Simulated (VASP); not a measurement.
Set up this calculation in VASP 6.6.1, as the native input.

- Task: band structure
- Functional: PBE
- Potentials or basis: VASP PAW PBE potentials, release 64 (Ga_d, P)
- Cutoff: 520 eV
- k mesh: 8 × 8 × 4
- Occupations: fermi-dirac, width 0.05 eV
- Spin: no spin polarisation
- Further INCAR settings: ALGO = Normal; EDIFF = 1e-07

The structure of GaP lies in POSCAR:

```
GaP
1.0
    3.8417188846      0.0000000000      0.0000000000
   -1.9208594423      3.3270261483      0.0000000000
    0.0000000000      0.0000000000      6.3329327300
Ga P
2 2
Direct
    0.3333333333      0.6666666667      0.0000544900
    0.6666666667      0.3333333333      0.5000544900
    0.3333333333      0.6666666667      0.3739455100
    0.6666666667      0.3333333333      0.8739455100
```

Measurements of this composition are mostly on another form, of space group No. 216.

One way to write it, as run:

INCAR

```
SYSTEM = GaP
ALGO = Normal
EDIFF = 1E-7
ENCUT = 520
GGA = PE
ISIF = 2
ISMEAR = -1
LASPH = .True.
LCHARG = .False.
LREAL = .False.
LWAVE = .False.
NELM = 100
PREC = Accurate
SIGMA = 0.05
```

KPOINTS

```
k-points
0
Gamma
  8 8 4
  0 0 0
```

KPOINTS_OPT

```
path GMKGALHA,LM,KH
15
line-mode
reciprocal
 0.0000000000  0.0000000000  0.0000000000  G
 0.5000000000  0.0000000000  0.0000000000  M

 0.5000000000  0.0000000000  0.0000000000  M
 0.3333333333  0.3333333333  0.0000000000  K

 0.3333333333  0.3333333333  0.0000000000  K
 0.0000000000  0.0000000000  0.0000000000  G

 0.0000000000  0.0000000000  0.0000000000  G
 0.0000000000  0.0000000000  0.5000000000  A

 0.0000000000  0.0000000000  0.5000000000  A
 0.5000000000  0.0000000000  0.5000000000  L

 0.5000000000  0.0000000000  0.5000000000  L
 0.3333333333  0.3333333333  0.5000000000  H

 0.3333333333  0.3333333333  0.5000000000  H
 0.0000000000  0.0000000000  0.5000000000  A

 0.5000000000  0.0000000000  0.5000000000  L
 0.5000000000  0.0000000000  0.0000000000  M

 0.3333333333  0.3333333333  0.0000000000  K
 0.3333333333  0.3333333333  0.5000000000  H
```

Potentials or basis: VASP PAW PBE potentials, release 64 (Ga_d, P).

The run is started by

```console
$ cat potpaw_PBE.64/Ga_d/POTCAR potpaw_PBE.64/P/POTCAR > POTCAR
$ mpirun -np 1 vasp_std > vasp.out
```

Results of the run:

* Pressure: 2.5 GPa
* Band gap on the k mesh: 1.37 eV, direct
* Band gap along the path: 1.37 eV, direct

Run time: 89 s on 1 thread of Intel(R) Xeon(R) Platinum 8559C (Emerald Rapids) (shared host), peak memory 0.23 GiB.
